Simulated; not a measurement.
Input for the program (plane-wave DFT, PAW):

```yaml
crystal:
  lattice:
    - [5.3470102333, 0.0, 0.0]
    - [0.0, 6.462851924, 0.0]
    - [0.0, 0.0, 4.0690252611]
  atoms:
    - { symbol: Te, position: [0.2228059053, 0.3658165559, 0.0] }
    - { symbol: Te, position: [0.7771940947, 0.6341834441, 0.0] }
    - { symbol: Te, position: [0.7228059053, 0.1341834441, 0.5] }
    - { symbol: Te, position: [0.2771940947, 0.8658165559, 0.5] }
    - { symbol: Ru, position: [0.0, 0.0, 0.0] }
    - { symbol: Ru, position: [0.5, 0.5, 0.5] }
basis:
  ecutwfc: 420
kpoints:
  mp_grid: { grid: [8, 6, 10] }
hamiltonian:
  xc: lda
scf:
  occupations: { method: gaussian, width: 0.02 }
output:
  forces: true
  stress: true
  eigenvalues: true
relax:
  adjacent_minimum: "off"
  f_tol: 0.01
  max_steps: 30
  cell: { stress_tol: 0.1, fix: [volume] }
```

Launched with
```bash
dft run input.yaml --threads 1 --pin off --max-ram 2560MiB --backend cpu --events-out ev --progress --plain --runs-dir out
```

Method: DFT LDA, scalar-relativistic, plane waves, PAW.

Abridged output (final results; tables in files aren't shown):

```
SCF 4 converged in 7 iterations: F = -38827.334172 eV  dr2 = 4.43e-15
SCF converged after 7 iterations
Free energy (F): -38827.334172 eV
Harris-Foulkes:  -38827.334172 eV  (|F-HF|=7.28e-12)
Internal energy: -38827.334172 eV  (E = F + TS)
E sigma→0 (E₀):  -38827.334172 eV
Fermi energy:    13.391336 eV
--- Per-component energies (eV) ---
  E_band       = -1197.493499
  E_kinetic    = 1762.178136
  E_local      = -7955.552450  (includes V_loc(G=0)·N_el)
  E_nonlocal   = -516.864036
  E_hartree    = 4199.888368
  E_xc         = -875.698890
  E_vxc        = -899.160832  (∫ρ·V_xc dr)
  E_paw        = -24728.278444  (= ΣΔE_a)
  E_vpaw       = -1987.869878  (= ΣTr[D̂ρ^β])
  E_aug_tail   = -0.001171  (compensation charges beyond the density's cutoff)
  E_ewald      = -10716.863699
  E_core_change = 3.858015  (= ΣΔE_core)
  E_smearing   =  0.000000  (= −TS)
--- Forces (eV/Å), atoms counted from 1 ---
  atom   1  Te    -0.00015874     0.00578728     0.00000000
  atom   2  Te     0.00015874    -0.00578728     0.00000000
  atom   3  Te    -0.00015874    -0.00578728     0.00000000
  atom   4  Te     0.00015874     0.00578728     0.00000000
  atom   5  Ru     0.00000000     0.00000000     0.00000000
  atom   6  Ru     0.00000000     0.00000000     0.00000000
--- Stress (GPa, compression-positive) ---
       -6.503712       0.000000       0.000000
        0.000000      -6.486169       0.000000
        0.000000       0.000000      -6.547615
  P = ⅓ Tr σ = -6.5125 GPa (-65.125 kbar)
--- Band table (eV; the first three rows and the last of 120) ---
  k-point 0: bands = ["-58.8293", "-58.8292", "-28.9945", "-28.9921", "-28.9244", "-28.9213", "-28.8913", "-28.8907", "-24.0439", "-24.0405", "-23.9885", "-23.9836", "-23.9734", "-23.9694", "-23.9691", "-23.9691", "-23.9642", "-23.9597", "-23.9495", "-23.9451", "-23.8875", "-23.8852", "-23.8836", "-23.8801", "-23.8729", "-23.8716", "-23.8683", "-23.8679", "-0.5298", "1.2889", "2.2662", "2.7765", "6.9042", "7.8381", "8.3624", "9.3621", "9.5118", "9.5309", "10.1533", "10.1734", "10.8438", "11.4965", "11.5746", "11.7462", "11.8157", "12.0169", "12.5208", "12.7269", "14.1134", "14.2122", "15.5058", "16.4380", "16.8196", "17.0377", "17.4604", "17.8367", "18.9444", "19.2676"]
  k-point 1: bands = ["-58.8293", "-58.8292", "-28.9945", "-28.9921", "-28.9246", "-28.9216", "-28.8913", "-28.8907", "-24.0435", "-24.0404", "-23.9885", "-23.9838", "-23.9735", "-23.9692", "-23.9690", "-23.9690", "-23.9645", "-23.9602", "-23.9491", "-23.9450", "-23.8871", "-23.8844", "-23.8834", "-23.8798", "-23.8739", "-23.8727", "-23.8681", "-23.8678", "-0.4604", "1.2994", "2.2817", "2.7641", "6.9998", "7.8751", "8.4192", "9.0362", "9.3586", "9.7128", "10.1099", "10.1689", "10.8660", "11.4319", "11.4619", "11.6709", "11.6909", "11.7877", "12.6402", "12.9273", "14.1799", "14.2829", "15.4427", "16.1954", "16.2476", "16.7914", "17.7856", "18.1090", "18.5281", "19.7607"]
  k-point 2: bands = ["-58.8293", "-58.8292", "-28.9942", "-28.9922", "-28.9250", "-28.9225", "-28.8915", "-28.8910", "-24.0425", "-24.0400", "-23.9884", "-23.9843", "-23.9737", "-23.9695", "-23.9690", "-23.9681", "-23.9654", "-23.9617", "-23.9481", "-23.9447", "-23.8861", "-23.8830", "-23.8823", "-23.8790", "-23.8765", "-23.8755", "-23.8677", "-23.8676", "-0.2597", "1.3095", "2.3249", "2.7287", "7.2804", "7.9409", "8.5667", "8.7024", "9.0534", "9.3733", "10.0681", "10.5953", "10.6523", "10.7316", "11.3737", "11.5382", "11.7116", "11.8075", "12.7738", "12.9451", "14.2936", "14.4614", "14.8958", "15.8224", "15.8354", "16.1252", "17.8292", "18.4340", "18.9515", "20.1720"]
  k-point 119: bands = ["-58.8291", "-58.8291", "-28.9930", "-28.9930", "-28.9254", "-28.9254", "-28.8917", "-28.8917", "-24.0394", "-24.0394", "-23.9903", "-23.9903", "-23.9693", "-23.9693", "-23.9665", "-23.9665", "-23.9653", "-23.9653", "-23.9474", "-23.9474", "-23.8851", "-23.8851", "-23.8789", "-23.8789", "-23.8745", "-23.8745", "-23.8698", "-23.8698", "1.2340", "1.2340", "2.0314", "2.0314", "7.4529", "7.4529", "7.4925", "7.4925", "9.5728", "9.5728", "10.2506", "10.2506", "11.3287", "11.3287", "11.3584", "11.3584", "12.1096", "12.1096", "12.4161", "12.4161", "14.1940", "14.1940", "15.2191", "15.2191", "15.6204", "15.6204", "18.5192", "18.5192", "18.6261", "18.6261"]
--- Relaxed structure (3 steps of the walk, 2 accepted, 1 SCFs on fresh bases) ---
  F+E_penalty+E_count = -38827.33417232 eV   max|allowed force component| = 5.787e-3 eV/Å   (the final SCF, on the basis selected at the relaxed cell)
  cell:  # Å, volume = 140.6130 Å³
    - [5.35610391, 0.0, 0.0]
    - [0.0, 6.45557550, 0.0]
    - [0.0, 0.0, 4.06669542]
  atoms:
    - { symbol: Te, position: [0.22372366, 0.36587772, 0.0] }
    - { symbol: Te, position: [0.77627633, 0.63412227, 0.0] }
    - { symbol: Te, position: [0.72372366, 0.13412227, 0.5] }
    - { symbol: Te, position: [0.27627633, 0.86587772, 0.5] }
    - { symbol: Ru, position: [0.0, 0.0, 0.0] }
    - { symbol: Ru, position: [0.49999999, 0.5, 0.5] }
```

The relaxation met its thresholds.

Time: 3.4 min on 1 thread of Arm Neoverse V2, on a shared host, peak memory 0.85 GiB.